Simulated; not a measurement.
# What a change of settings does to a run on GaIr

Structure from Materials Project entry mp-11388 (possibly hypothetical), not relaxed further. The listed cell was then made from it by scaling, straining or moving an atom.

First run: DFT, PBEsol, all-electron LAPW, scalar-relativistic.

Command: `dft run input.yaml --threads 1 --pin off --max-ram 2048MiB --backend cpu --events-out ev --progress --plain --runs-dir out` The run took 31 s on 1 thread of Arm Neoverse V1 (shared host).

```yaml
crystal:
  lattice:
    - [2.9979076724, 0.0, 0.0]
    - [0.0, 2.9979076724, 0.0]
    - [0.0, 0.0, 2.9979076724]
  atoms:
    - { symbol: Ga, position: [0.0, 0.0, 0.0] }
    - { symbol: Ir, position: [0.5, 0.5, 0.5] }
kpoints:
  mp_grid: { grid: [12, 12, 12] }
scf:
  occupations: { method: fermi_dirac, width: 0.08 }
hamiltonian:
  xc: pbesol
  pseudopotentials: { kind: all_electron, lapw: { basis_error: 0.001 } }
output:
  forces: true
  stress: true
  eigenvalues: true
```

Result: converged; pressure 5.69 GPa; no gap on the k mesh; 10 SCF iterations.

Spin–orbit coupling is left out, though it moves levels of the heavy atoms by tenths of an eV or more.

The input is then changed:

```diff
@@ -8,7 +8,7 @@
     - { symbol: Ir, position: [0.5, 0.5, 0.5] }
 kpoints:
-  mp_grid: { grid: [12, 12, 12] }
+  mp_grid: { grid: [15, 15, 15] }
 scf:
-  occupations: { method: fermi_dirac, width: 0.08 }
+  occupations: { method: cold, width: 0.2 }
 hamiltonian:
   xc: pbesol
```

**Question.** What does the second run give?

**Answer.** It converged; energy at zero smearing 0.0 meV/atom from the first run; pressure 5.66 GPa; no gap on the k mesh; 10 SCF iterations.
